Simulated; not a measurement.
## CF₂ on several surfaces: where does it stick?

Plane-wave DFT, PBE+D3(BJ), scalar-relativistic PAW potentials, cutoff 420 eV, no spin-orbit coupling; no spin polarisation. One CF₂ on the relaxed slab of each surface, relaxed from 2 starts; the lowest end is kept. E_ads counts from the clean slab and the free molecule, negative is bound, no zero-point or thermal terms.

```csv
surface,area per molecule (Å²),slab thickness (Å)
"ZnO (P6_3mc)(100), top plane ZnO",34,6.6
"CoSi₂ (Fm-3m)(111), top plane Si",49,4.6
"Si (Fd-3m)(111), top plane Si closed with H",51,3.9
```

Task: Order the surfaces by binding, and say what becomes of the molecule.

Result:
```tsv
surface	E_ads (eV)	ends as	lowest atom over the slab (Å)
ZnO (P6_3mc)(100), top plane ZnO	-2.25	one piece	0.97
CoSi₂ (Fm-3m)(111), top plane Si	-1.99	one piece	1.23
Si (Fd-3m)(111), top plane Si closed with H	-0.12	one piece	1.77
```

Task: What does that mean for selective growth or etching at 400 K?

Result: Where it stays in one piece the residence time is τ = 10⁻¹³ s × exp(−E_ads/k_BT): ZnO (P6_3mc)(100), top plane ZnO 10^15 s, CoSi₂ (Fm-3m)(111), top plane Si 10^12 s, Si (Fd-3m)(111), top plane Si closed with H 10^-11 s. Times of over a second mean that it doesn't desorb within a process step: it stays, reacts or is displaced. The spread of 2.13 eV between the strongest and the weakest surface is 62 k_BT, which favours ZnO (P6_3mc)(100), top plane ZnO. Selectivity in a process also hangs on barriers, coverage, defects and the groups that really cover the surface; few starts were tried, so lower ends can exist.

Spin was left out for CoSi₂ (Fm-3m)(111), top plane Si, where a magnetic state may lie lower. Slabs are thin, meshes coarse (errors of a tenth or two of an eV), and their faces ideal or simply closed, not reconstructed as in a reactor.

Cost: about 90 core-minutes for the runs cited, on Intel Xeon 6975P-C (Granite Rapids), AMD EPYC 9R45 (Zen 5) (shared hosts).